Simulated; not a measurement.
Zone-centre phonons of HfS at 15 GPa: input and output

These are results of DFT LDA, scalar-relativistic, plane waves, PAW, not measurements.

Launched with:
```bash
dft run input.yaml --threads 1 --pin off --max-ram 3072MiB --backend cpu --events-out ev --progress --plain --runs-dir out
```

Input (bare energies are in eV):
```yaml
crystal:
  lattice:
    - [3.2397646061, 0.0, 0.0]
    - [-1.6198823031, 2.8057184511, 0.0]
    - [0.0, 0.0, 3.3230418261]
  atoms:
    - { symbol: Hf, position: [0.0, 0.0, 0.0] }
    - { symbol: S, position: [0.6666666667, 0.3333333333, 0.5] }
basis:
  ecutwfc: 420
kpoints:
  mp_grid: { grid: [12, 12, 12] }
hamiltonian:
  xc: lda
scf:
  occupations: { method: fermi_dirac, width: 0.15 }
output:
  eigenvalues: true
phonons:
  method: dfpt
  eigenvectors: true
```

Results section of the output:
```
--- Phonons (Γ-DFPT): 4 representative perturbations + reference, on 301 of 1728 k-points (Σ response iterations 12) ---
  k mesh reduced under 4 symmetry operations, with k and −k counted as one. Each operation leaves every solved displacement unchanged or reverses it
  ASR residual: 2.210e-4 → 0.000e0 eV/Å²; symmetrization residual: 1.415e-6 eV/Å²
  ASR residual per site (eV/Å²): 2.21e-4 2.80e-5
  Γ frequencies (cm⁻¹): 0.00 0.00 0.00 363.51 363.51 370.93
  non-analytic LO–TO correction: not included (Born effective charges unavailable; polar crystals: no LO–TO splitting at Γ)
```

Time: 3.2 min on 1 thread of AMD EPYC (Zen 3), on a shared host, peak memory 0.87 GiB.

In a metal, frequencies and elastic constants depend on the k mesh and the smearing, soft modes and shear constants most. Spin–orbit coupling is left out, which matters for heavy elements. Other phases may be more stable at this pressure. A semilocal functional can close a gap that the real compound has.